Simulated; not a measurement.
A plane-wave run on RbInMo₂O₈

input.yaml

```yaml
crystal:
  lattice:
    - [5.896873, 0.0, 0.0]
    - [-2.948437, 5.106842, 0.0]
    - [0.0, 0.0, 7.727671]
  atoms:
    - { symbol: Mo, position: [0.3333, 0.6667, 0.24013] }
    - { symbol: Mo, position: [0.6667, 0.3333, 0.75987] }
    - { symbol: In, position: [0.0, 0.0, 0.0] }
    - { symbol: O, position: [0.3333, 0.6667, 0.4935] }
    - { symbol: O, position: [0.6667, 0.3333, 0.5065] }
    - { symbol: Rb, position: [0.0, 0.0, 0.5] }
    - { symbol: O, position: [0.151, 0.302, 0.1738] }
    - { symbol: O, position: [0.698, 0.849, 0.1738] }
    - { symbol: O, position: [0.151, 0.849, 0.1738] }
    - { symbol: O, position: [0.302, 0.151, 0.8262] }
    - { symbol: O, position: [0.849, 0.698, 0.8262] }
    - { symbol: O, position: [0.849, 0.151, 0.8262] }
  symmetry: { tolerance: 0.0003 }
kpoints:
  mp_grid: { grid: [7, 7, 5], shift: [0, 0, 0] }
  band_path:
    path:
      - [0.0, 0.0, 0.0]
      - [0.5, -3.0e-08, 0.0]
      - [0.33333333, 0.3333333, 0.0]
      - [0.0, 0.0, 0.0]
      - [0.0, 0.0, 0.5]
      - [0.5, -3.0e-08, 0.5]
      - [0.33333333, 0.3333333, 0.5]
      - [0.0, 0.0, 0.5]
      - [0.5, -3.0e-08, 0.5]
      - [0.5, -3.0e-08, 0.0]
      - [0.33333333, 0.3333333, 0.5]
    npoints: 6
magnetization:
  spin_polarized: false
scf:
  occupations: { method: fermi_dirac }
  lower_state_search: "off"
  max_iter: 200
hamiltonian:
  pseudopotentials: { kind: paw }
  xc: r2scan
total_charge: -1
basis:
  ecutwfc: 500
  fft_grid_basis: typed
output:
  forces: true
  stress: true
  eigenvalues: true
  bader: true
  populations: true
  elf: true
  write_potential: true
  volumetric_format: npy
  dos:
    e_range: [-12, 8]
    de: 0.05
    projected: { site_lists: { In: [In], Mo: [Mo], O: [O], Rb: [Rb] } }
checkpoint:
  read: saved_state
```

The saved state is an earlier solution for the same cell, perhaps on another mesh. 

Parts of the output:

```
Warning: the atoms were moved onto the symmetric positions of the space group found under crystal.symmetry.tolerance 3.0e-4 (fractional; no operation is sought that the atoms, as they stand in a round, miss by more than twice it, and no atom is moved by as much as it), and the run uses the moved positions.
Pseudopotentials: kind: paw
Pseudopotential: Mo, paw, valence charge 14, recommended cutoff 500 eV (meta_gga), Mo.paw
Pseudopotential: In, paw, valence charge 13, recommended cutoff 500 eV (meta_gga), In.paw
Pseudopotential: O, paw, valence charge 6, recommended cutoff 500 eV (meta_gga), O.paw
Pseudopotential: Rb, paw, valence charge 9, recommended cutoff 500 eV (meta_gga), Rb.paw
Functional definition: r2SCAN
  exchange = r2scan_x(k0 = k0, k1 = k1, a1 = a1)
  correlation = r2scan_c
Crystal: 12 atoms, lattice volume = 232.714 Å³
Basis set: ecut = 500 eV, 5921 PW (Γ), exchange–correlation on 180×180×240 points (64 copies of the dense FFT grid, shifted against one another)
Bands: 62, of which v1, the nominal top of the filled ones, is band 50 counted from 1 (49 counted from 0)
Symmetry: 12 space group operations
Space group: P-3m1 (ITA 164), of the structure as read, at distance tolerance 1.8e-3 Å
k-points: 32 of 245
Initial density: read from a saved state, or passed on in memory by an earlier SCF of this step, an earlier step, the calling program or the single point that the run made first
Functional: x = r2scan, c = r2scan; τ floored in thin density (d = 2e-4 eV/Å³)
Free energy (F): -23368.3117 eV
Harris-Foulkes:  -23368.3117 eV  (|F-HF|=6.42e-8)
Internal energy: -23368.0481 eV  (E = F + TS)
E sigma→0 (E₀):  -23368.1799 eV
Entropy (-TS):   -0.2635 eV (-21.959 meV/atom)
Fermi energy:    5.5870 eV
--- Per-component energies (eV) ---
  E_band       = -1018.7215
  E_kinetic    = 2699.4516
  E_local      = -9645.4621  (includes V_loc(G=0)·N_el)
  E_nonlocal   = 1207.5389
  E_hartree    = 3579.1401
  E_xc         = -1261.4896
  E_vxc        = -1606.8117  (∫ρ·V_xc dr)
  E_paw        = -14535.1339  (= ΣΔE_a)
  E_vpaw       = -937.9210  (= ΣTr[D̂ρ^β])
  E_aug_tail   = 0.0076  (compensation charges beyond the density's cutoff)
  E_vtau       = 106.2005  (kinetic-family band-sum trace: ∫τ·v_τ [+ j·A + Jᵃ·Aᵃ] dr)
  E_ewald      = -5412.2214
  E_core_change = 0.1207  (= ΣΔE_core)
  E_smearing   = -0.2635  (= −TS)
  E_deformation_potential = -11.1215  (in the stress; not in F)
--- Forces (eV/Å), atoms counted from 1 ---
  atom   1  Mo     0.0000     0.0000     3.2427
  atom   2  Mo     0.0000     0.0000    -3.2427
  atom   3  In     0.0000     0.0000     0.0000
  atom   4  O      0.0000     0.0000    -5.6331
  atom   5  O      0.0000     0.0000     5.6331
  atom   6  Rb     0.0000     0.0000     0.0000
  atom   7  O      0.0000     5.0195     1.4988
  atom   8  O     -4.3470    -2.5097     1.4988
  atom   9  O      4.3470    -2.5097     1.4988
  atom  10  O      4.3470     2.5097    -1.4988
  atom  11  O      0.0000    -5.0195    -1.4988
  atom  12  O     -4.3470     2.5097    -1.4988
--- Stress (GPa, compression-positive) ---
      -11.3399       0.0000       0.0000
        0.0000     -11.3399       0.0000
        0.0000       0.0000     -14.7254
  P = ⅓ Tr σ = -12.4684 GPa (-124.684 kbar)
--- Bader charges: 12 sites ---
  site symbol  charge [e]  shift [e]
     0     Mo      2.3704     0.0047
     1     Mo      2.3703     0.0047
     2     In      2.1029     0.0068
     3      O     -0.9790     0.0012
     4      O     -0.9790     0.0012
     5     Rb      0.8790     0.0000
     6      O     -1.1275     0.0023
     7      O     -1.1274     0.0023
     8      O     -1.1274     0.0023
     9      O     -1.1274     0.0023
    10      O     -1.1274     0.0023
    11      O     -1.1274     0.0023
```

Absolute energies hang on the potentials; compare differences alone.

Origin: a database entry at a rescaled volume. Caveats: many states at the Fermi level without spin polarisation, so a magnetic state may lie lower; atoms or cell far from equilibrium; charged cell with a uniform background.

The run behind this (12 atoms in its input) took 3.3 min (wall time) on one thread (processor not recorded). The program was a development build.
